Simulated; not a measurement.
**Li₂PdO₃: competing structures**

Level of theory: DFT PBE, scalar-relativistic, plane waves, PAW. All cells share a 420 eV cutoff and Γ-centred k meshes spaced at most 0.3 Å⁻¹ (0.19 for metals, 2π included).

Temperature and zero-point effects are left out. The comparison covers the computed candidates alone. The k mesh leaves about 4 meV/atom of noise in metals. Magnetic atoms first started from parallel or listed moments, and other orders weren't tried. A dash marks a run without spin. The functional can misorder magnetic and non-magnetic phases.

| # | started from | space group | atoms | V (Å³/atom) | ΔE (meV/atom) | gap on mesh (eV) | net m per atom / largest site m (μB) |
| --- | --- | --- | --- | --- | --- | --- | --- |
| 1 | database cell | C2/m (No. 12) | 12 | 9.3 | 0 | 1.46 | - |
| 2 | MAX phase (312) type, changed | P6_3/mmc (No. 194) | 12 | 10.1 | 536 | 0.00 | 0.38 / 0.75 |

The lowest structure: Space group C2/m (No. 12), monoclinic, a = 5.175 Å, b = 8.950 Å, c = 5.134 Å, β = 109.7°. Li on Wyckoff site d (1 atom of the primitive cell) is coordinated by 6 O at 2.08–2.19 Å; Li on Wyckoff site h (2 atoms of the primitive cell) is coordinated by 6 O at 2.10–2.19 Å; around Li on Wyckoff site a (1 atom of the primitive cell) lie 6 O at 2.12–2.14 Å; Pd has 6 O at 2.03 Å; around O on Wyckoff site i (2 atoms of the primitive cell) lie 2 Pd at 2.03 Å and 4 Li at 2.08–2.17 Å. Its energy against the elements is -1.296 eV/atom. Formation energies are uncorrected and refer to the lowest elemental structures computed at the same level (O₂ as a molecule).

```xyz
12
Lattice="2.5875 -4.4748 0.0000 2.5875 4.4748 0.0000 -1.7297 0.0000 4.8335" Properties=species:S:1:pos:R:3 pbc="T T T"
Li    1.7226    0.0000    2.4167
Li    1.7226   -2.9948    2.4167
Li    1.7226    2.9948    2.4167
Li    0.0000    0.0000    0.0000
Pd    2.5875   -1.4917    0.0000
Pd    2.5875    1.4917    0.0000
O     0.0764    0.0000    3.6917
O     0.9000   -1.5602    1.1253
O     0.9000    1.5602    1.1253
O     2.5452    1.5602    3.7082
O     2.5452   -1.5602    3.7082
O     3.3689    0.0000    1.1418
```

The second: Space group P6_3/mmc (No. 194), hexagonal, a = 3.013 Å, c = 15.446 Å. Li has 3 O at 2.00 Å (next O at 2.36 Å); Pd is coordinated by 6 O at 2.16 Å; O on Wyckoff site a (2 atoms of the primitive cell) is coordinated by 6 Li at 2.00 Å; around O on Wyckoff site f (4 atoms of the primitive cell) lie 3 Pd at 2.16 Å, 3 Li at 2.36 Å and 1 O at 2.56 Å (next O at 3.01 Å).

Run times: 8 of the runs behind this took 3.3 s to 1.8 min of wall time each (median 22 s), on 1 to 2 threads of various AMD EPYC, Arm Neoverse and Intel Xeon processors (where recorded). For example: PBE cell relaxation (4 runs), 4.3 s to 1.8 min each on 1 to 2 threads; PBE relaxation (2 atoms), 87 s on one thread. Launch command of the longest: `dft run input.yaml --threads 1 --pin off --max-ram 2560MiB --backend cpu --events-out ev --progress --plain --runs-dir out`. This isn't a like-for-like benchmark. Some hosts were shared, and the program was a development build.
